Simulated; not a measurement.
The system is Sn2Pt.

```
Pt Sn
1.0
     0.00000    3.21250    3.21250
     3.21250    0.00000    3.21250
     3.21250    3.21250    0.00000
Pt Sn
1 2
Direct
  0.00000 0.00000 0.00000
  0.75000 0.75000 0.75000
  0.25000 0.25000 0.25000
```

| Quantity | Value |
| --- | --- |
| Program | unnamed code |
| Task | relaxation of cell and atoms |
| Functional | BLYP |
| Dispersion | D3(BJ) |
| Potentials or basis | built-in PAW |
| Cutoff | 420 eV (not typed: the program's choice for these potentials) |
| k mesh | 7 × 7 × 7 |
| Occupations | fermi-dirac, width 0.05 eV |
| Spin | no spin polarisation |

At the start: volume 22.10 Å³/atom.

**Question.** How do energy, volume and symmetry change on relaxing?

**Answer.** It ends after 6 steps and the volume is 22.92 Å³/atom (+3.7 %); space group Fm-3m (No. 225, to 0.05 Å).

The path:
| step | energy change (eV) | largest force (eV/Å) | volume (Å³) |
| --- | --- | --- | --- |
| 1 | 0.0000 | 0.0000 | 66.31 |
| 2 | -0.0275 | 0.0000 | 69.15 |
| 3 | -0.0283 | 0.0000 | 68.81 |
| 4 | -0.0293 | 0.0000 | 68.81 |
| 5 | -0.0293 | 0.0000 | 68.77 |
| 6 | -0.0293 | 0.0000 | 68.77 |

Final structure:
```
Pt Sn
1.0
     0.00000    3.25179    3.25179
     3.25179    0.00000    3.25179
     3.25179    3.25179    0.00000
Pt Sn
1 2
Direct
  0.00000 0.00000 0.00000
  0.75000 0.75000 0.75000
  0.25000 0.25000 0.25000
```

Caveat: the plane-wave basis is chosen anew once the cell has moved, so the energies of steps on either side of that aren't comparable; pairwise dispersion overbinds metals, which lowers pressure and volume; the PAW data sets come from PBE, with cores solved anew for the run's functional, which leaves a small shift of forces and pressure.

Time and hardware: a run of the BLYP+D3(BJ) cell relaxation behind this (3 atoms in its input) took 10 s of wall time on one thread of Intel Xeon at 2.3 GHz, with a peak memory of 0.4 GiB. Command: `dft run input.yaml --threads 1 --pin off --max-ram 3584MiB --backend cpu --events-out ev --progress --plain --runs-dir out`. The host was shared, and the program was a development build.
